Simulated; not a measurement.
## In3GaP4: course of a relaxation

These are results of an electronic-structure code, DFT PBEsol, scalar-relativistic, plane waves, PAW, not measurements. Settings: 420 eV cutoff, 6×6×6 k-mesh, Gaussian smearing of 0.01 eV, no spin polarisation.

What was changed: 1 of 4 In sites taken by Ga, cell and atoms relaxed.

Command:

```bash
dft run input.yaml --threads 1 --pin off --max-ram 2560MiB --backend cpu --events-out ev --progress --plain --runs-dir out
```

Input:

```yaml
crystal:
  lattice:
    - [5.7685611604, 0.0, 0.0]
    - [0.0, -5.7685611604, 0.0]
    - [0.0, 0.0, -5.7685611604]
  atoms:
    - { symbol: In, position: [0.0, 1.0, 1.0] }
    - { symbol: In, position: [0.5, 0.5, 1.0] }
    - { symbol: In, position: [0.5, 1.0, 0.5] }
    - { symbol: Ga, position: [0.0, 0.5, 0.5] }
    - { symbol: P, position: [0.25, 0.25, 0.25] }
    - { symbol: P, position: [0.75, 0.75, 0.25] }
    - { symbol: P, position: [0.75, 0.25, 0.75] }
    - { symbol: P, position: [0.25, 0.75, 0.75] }
basis:
  ecutwfc: 420
kpoints:
  mp_grid: { grid: [6, 6, 6] }
hamiltonian:
  xc: pbesol
scf:
  occupations: { method: gaussian, width: 0.01 }
output:
  forces: true
  stress: true
  eigenvalues: true
  write_density: true
  write_potential: true
  elf: true
  volumetric_format: npy
relax:
  adjacent_minimum: "off"
  f_tol: 0.015
  max_steps: 60
  cell: { stress_tol: 0.15 }
```

F is the free energy. Steps run on the plane waves of an earlier cell, but the last one, and at times one on the way, on a freshly chosen basis, so a repeated geometry can differ a little in energy.

Steps:

```tsv
step	F − F(1) (eV)	largest force component (eV/Å)	V (Å³/atom)	P (GPa)
1	0.0000	0.659	23.995	0.68
2	-0.2535	0.070	24.250	-0.79
3	-0.2616	0.001	24.003	-0.06
4	-0.2616	0.001	24.003	-0.06
```

Relaxed structure:

```yaml
crystal:
  lattice:
    - [5.76927, 0.00000, 0.00000]
    - [0.00000, -5.76927, 0.00000]
    - [0.00000, 0.00000, -5.76927]
  atoms:
    - { symbol: In, position: [0.00000, 0.00000, 0.00000] }
    - { symbol: In, position: [0.50000, 0.50000, 0.00000] }
    - { symbol: In, position: [0.50000, 0.00000, 0.50000] }
    - { symbol: Ga, position: [0.00000, 0.50000, 0.50000] }
    - { symbol: P, position: [0.23905, 0.26095, 0.26095] }
    - { symbol: P, position: [0.76095, 0.73905, 0.26095] }
    - { symbol: P, position: [0.76095, 0.26095, 0.73905] }
    - { symbol: P, position: [0.23905, 0.73905, 0.73905] }
```

It takes space group P-43m (No. 215, cubic). The conventional cell has a = 5.769 Å, b = 5.769 Å, c = 5.769 Å, α = 90.00°, β = 90.00°, γ = 90.00°. In (site symmetry -42m) has 4 P at 2.54 Å as nearest neighbours. Ga (site symmetry -43m) is surrounded by 4 P at 2.39 Å. P (site symmetry 3m) has 1 Ga at 2.39 Å and 3 In at 2.54 Å as nearest neighbours.

The run converged. The run took 87 s on 1 thread of Arm Neoverse V1, with other jobs on the host, peak memory 0.46 GiB.